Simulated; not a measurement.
CrSBr:

```
Br Cr S
1.0
     3.54046    0.00000    0.00000
     0.00000    4.75547    0.00000
     0.00000    0.00000    8.39404
Br Cr S
2 2 2
Cartesian
  1.7702 2.3777 2.8040
  0.0000 0.0000 5.5901
  0.0000 2.3777 1.0178
  1.7702 0.0000 7.3762
  0.0000 0.0000 0.5918
  1.7702 2.3777 7.8023
```

The cell is a database's computed one.

| Item | Value |
| --- | --- |
| Program | unnamed code |
| Task | single point |
| Functional | PBE |
| Potentials or basis | built-in PAW |
| Cutoff | 420 eV (not typed: the program's choice for these potentials) |
| k mesh | 8 × 6 × 3 |
| Occupations | fermi-dirac, width 0.05 eV |
| Spin | collinear spin, ferromagnetic start |
| Starting moments | [0.0, 0.0, 3.0, 3.0, 0.0, 0.0] μB |

On this cell: pressure 0.2 GPa; largest force 0.140 eV/Å; net moment 6.00 μB per cell; site moments Br +0.01; Cr +2.71; S -0.10 μB; band gap on the k mesh 0.43 eV, direct.

The same run follows on a disturbed copy (atoms moved at random, drawn with an rms of 0.05 Å):

```
CELL_PARAMETERS angstrom
3.54046 0.00000 0.00000
0.00000 4.75547 0.00000
0.00000 0.00000 8.39404
ATOMIC_POSITIONS crystal
Br 0.50820 0.50590 0.33867
Br 0.00388 0.99245 0.66283
Cr 0.99330 0.49263 0.12953
Cr 0.48128 0.98669 0.87559
S 0.99006 0.98947 0.07144
S 0.50438 0.49998 0.93169
```

Problem. What does the disturbed cell give?

Solution. The energy moves by +11.6 meV/atom; pressure -0.3 GPa; largest force 0.775 eV/Å; net moment 6.00 μB per cell; site moments Br +0.01; Cr +2.72, +2.70; S -0.11, -0.10 μB; band gap on the k mesh 0.37 eV, indirect (least direct gap 0.38 eV).

Forces in eV/Å, atoms in the order of the input:
```
Br  -0.232 -0.081  0.170
Br  -0.272 -0.012 -0.004
Cr   0.357  0.048 -0.686
Cr   0.448  0.313  0.455
S   -0.041  0.234 -0.237
S   -0.260 -0.502  0.303
```

Stress tensor (GPa, compression positive):
```
 0.03  0.00  0.19
 0.00 -0.47  0.02
 0.19  0.02 -0.41
```

Caveats: odd divisions of the mesh miss points on the zone boundary, where band edges often lie, so the gap on the mesh can be too wide; only a ferromagnetic start was run, and an antiferromagnetic order may lie lower in energy.

A k mesh can miss the band edges.

Run times: of two timed runs behind this (PBE single point; inputs of 6 atoms), the shorter needed 22 s of wall time and the longer 1.7 min, on 2 threads of Arm Neoverse V1. Launch command: `dft run input.yaml --threads 2 --pin off --max-ram 5120MiB --backend cpu --events-out ev --progress --plain --runs-dir out`. The hosts were shared with other jobs. The program was a development build.
